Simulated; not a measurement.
**Calculated ⁴⁹Ti NMR of the central transition for Na2TiSi4H4O13**

Cell: a computed structure from the Materials Project (it need not be an observed phase), taken as it stands.

Space group P42_12 (No. 90); a = 7.4300, c = 10.8657 Å.

```
site  Wyckoff  site symmetry       x       y       z
  Na       4d            2..  0.5000  0.5000  0.1695
  Ti       2c            4..  0.0000  0.5000  0.2182
  Si       8g              1  0.2599  0.8184  0.3556
   H       8g              1  0.2229  0.6244  0.0097
 O23       8g              1  0.4646  0.7479  0.3264
 O31       8g              1  0.1176  0.7274  0.2632
 O39       2c            4..  0.0000  0.5000  0.0573
 O41       4f            ..2  0.2156  0.7844  0.5000
 O45       4e            ..2  0.3533  0.6467  0.0000
```

One atom of each set is listed.

All values are calculated (DFT, r2SCAN, plane waves and PAW, scalar-relativistic, 500 eV cutoff, Γ-centred 3×3×2 k-points, Fermi–Dirac smearing 0.02 eV), not measured.

⁴⁹Ti has I = 7/2 and Q = 247.0 mb (Pyykkö 2018); at 14.1 T its Larmor frequency is ν₀ = 33.9 MHz. Only the quadrupole interaction is simulated: positions count from each site's isotropic chemical shift, and shift anisotropy, dipolar and J coupling are left out.

Simulated pattern of one Ti site (static powder, Gaussian broadening 3 kHz):

(offset (kHz), height): (-41.49, 1), (-39.78, 15), (-38.08, 70), (-36.37, 100), (-34.67, 76), (-32.96, 57), (-31.25, 48), (-29.55, 43), (-27.84, 40), (-26.14, 37), (-24.43, 35), (-22.73, 33), (-21.02, 32), (-19.32, 31), (-17.61, 30), (-15.91, 30), (-14.20, 29), (-12.50, 28), (-10.79, 28), (-9.09, 28), (-7.38, 28), (-5.67, 28), (-3.97, 27), (-2.26, 27), (-0.56, 26), (1.15, 23), (2.85, 22), (4.56, 23), (6.26, 24), (7.97, 25), (9.67, 26), (11.38, 28), (13.08, 31), (14.79, 34), (16.49, 40), (18.20, 53), (19.91, 71), (21.61, 50), (23.32, 10), (25.02, 1)

Task: Which |C_Q| and η does the pattern imply?

Result: The pattern spans 58.8 kHz before broadening and its centre of gravity is at -11.3 kHz, which fixes P_Q; the places of the horns and steps fix η. That gives P_Q = 12.3 MHz, |C_Q| = 12.3 MHz and η = 0.00. The sign of C_Q can't be read from the pattern.

An axis of threefold or higher order runs through Ti, so V_zz lies along it and η is zero.

The largest force is 0.9 eV/Å, so the atoms aren't at the calculated equilibrium and relaxing them would move these values.

Hardware: 1 thread of Arm Neoverse V1 (aarch64; 8 cores open to the job, memory cap 2.5 GiB, no GPU), a shared host with a load of 0.4 a core. Wall time 3.6 min, CPU time 3.6 min, peak memory 2.1 GiB.
